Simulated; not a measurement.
# NaHO: where the heat goes in a short trajectory

Level of theory: DFT PBEsol, scalar-relativistic, plane waves, PAW. Cutoff 420 eV, shifted (0.5, 0.5, 0.5 steps) 2×2×2 k-points, Fermi–Dirac smearing of 0.1 eV. The mesh is coarse. No spin polarisation.

18 atoms start on the lattice sites below (V = 192.1 Å³, 1.04 times the source cell's; static pressure -0.93 GPa, largest force component 0.17 eV/Å) with velocities drawn for 1200 K; constant energy, at which the real crystal may have melted, fixed cell, 66 steps of 0.25 fs.

```
Na H O
1.0
    -3.41292    0.00000    3.39727
    -1.70646    5.52299   -3.39727
    -1.70646   -5.52299   -3.39727
Na H O
6 6 6
Direct
  0.08333 0.57736 0.25598
  0.41667 0.24402 0.92264
  0.75000 0.91069 0.58931
  0.25000 0.08931 0.41069
  0.58333 0.75598 0.07736
  0.91667 0.42264 0.74402
  0.08333 0.87471 0.95862
  0.41667 0.54138 0.62529
  0.75000 0.20804 0.29196
  0.25000 0.79196 0.70804
  0.58333 0.45862 0.37471
  0.91667 0.12529 0.04138
  0.25000 0.88047 0.61953
  0.58333 0.54714 0.28619
  0.91667 0.21381 0.95286
  0.08333 0.78619 0.04714
  0.41667 0.45286 0.71381
  0.75000 0.11953 0.38047
```

| t (fs) | T (K) | kinetic energy (meV/atom) | potential energy over the first frame (meV/atom) | P with the kinetic part (GPa) |
| --- | --- | --- | --- | --- |
| 0.0 | 1200 | 146.5 | 0.0 | 0.63 |
| 1.0 | 1145 | 139.7 | 6.8 | -0.17 |
| 2.0 | 1062 | 129.6 | 17.0 | -0.65 |
| 3.0 | 1038 | 126.7 | 19.9 | -0.82 |
| 4.0 | 1081 | 132.0 | 14.6 | -0.61 |
| 5.0 | 1119 | 136.6 | 9.9 | 0.12 |
| 6.0 | 1062 | 129.7 | 16.8 | 1.26 |
| 7.0 | 951 | 116.1 | 30.5 | 2.21 |
| 8.0 | 946 | 115.4 | 31.1 | 2.28 |
| 9.0 | 986 | 120.4 | 26.1 | 1.60 |
| 10.0 | 929 | 113.4 | 33.1 | 0.81 |
| 11.0 | 813 | 99.3 | 47.3 | 0.30 |
| 12.0 | 742 | 90.5 | 56.1 | 0.09 |
| 13.0 | 749 | 91.4 | 55.2 | 0.25 |
| 14.0 | 781 | 95.3 | 51.2 | 0.91 |
| 15.0 | 741 | 90.5 | 56.0 | 2.06 |
| 16.0 | 621 | 75.9 | 70.7 | 3.20 |

T counts 3N − 3 degrees of freedom. Means over every step of the second half, not only the rows shown: T = 799 K, kinetic energy 97.5 meV/atom, potential energy 49.0 meV/atom, P = 1.24 GPa.

Task: Does the potential energy follow equipartition for harmonic vibrations?

Result: In a harmonic crystal each vibration holds as much potential as kinetic energy on average, here 97.5 meV/atom. The run has 49.0, a ratio of 0.50. The deficit can mean that slow modes haven't yet taken up their share, or that the atoms found a lower arrangement than the start. At constant energy a start from the lattice sites hands about half of the kinetic energy to the potential, so T should settle near 600 K. So short a run gives a rough mean.

Task: Split the rise of pressure into the kinetic part and the rest. Can a thermal Grüneisen parameter be estimated?

Result: The program counts the kinetic part as N k_B T/V = 1.03 GPa. The pressure lies 2.16 GPa over the static one in all, so the forces add 1.13 GPa. The potential energy lies far under its harmonic share, so slow or unstable modes may dominate and no γ is drawn.

Cost: 1 run of about 5.6 core-minutes (earlier runs that led there not counted), on Arm Neoverse N1 (shared hosts).